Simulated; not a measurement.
# How the vibrations of Mo change with volume

Theory: DFT PBEsol, scalar-relativistic, plane waves, PAW. Plane waves to 420 eV; Γ-centred k mesh 20×20×20; Fermi-Dirac smearing of 0.15 eV. No spin polarisation. Phonons by linear response, acoustic sum rule imposed.

Relaxed structure:
```
CELL_PARAMETERS angstrom
-1.56508 1.56508 1.56508
1.56508 -1.56508 1.56508
1.56508 1.56508 -1.56508
ATOMIC_POSITIONS crystal
Mo 0.00000 0.00000 0.00000
```

In a metal, frequencies depend on the k mesh and the smearing, soft modes most. Some empty bands missed the eigensolver's threshold.

Cells at 0.98 and 1.02 times the equilibrium volume were relaxed in shape and atoms as far as symmetry leaves them free; γ = −d ln ν / d ln V, modes matched by rank. Linear response on a 2×2×2 q mesh; q in fractions of the reciprocal vectors.

Question: Give the frequencies (cm⁻¹) at the three volumes and the mode Grüneisen parameters.

Answer:
```csv
q,0.98 V,V,1.02 V,γ,degeneracy
0.00 0.00 -0.50,161,154,147,2.28,1
0.00 0.00 -0.50,198,194,191,0.90,1
0.00 0.00 -0.50,280,268,256,2.29,1
-0.50 -0.50 -0.50,190,181,171,2.55,3
```

Question: What pressures hold the two strained cells, and what bulk modulus follows?

Answer: 5.88 GPa at 0.98 V and -5.30 GPa at 1.02 V, so B = −dP/d ln V ≈ 279 GPa.

Cost: 6 runs of about 1.8 core-minutes in all, on AMD EPYC 9R45 (Zen 5) (shared hosts).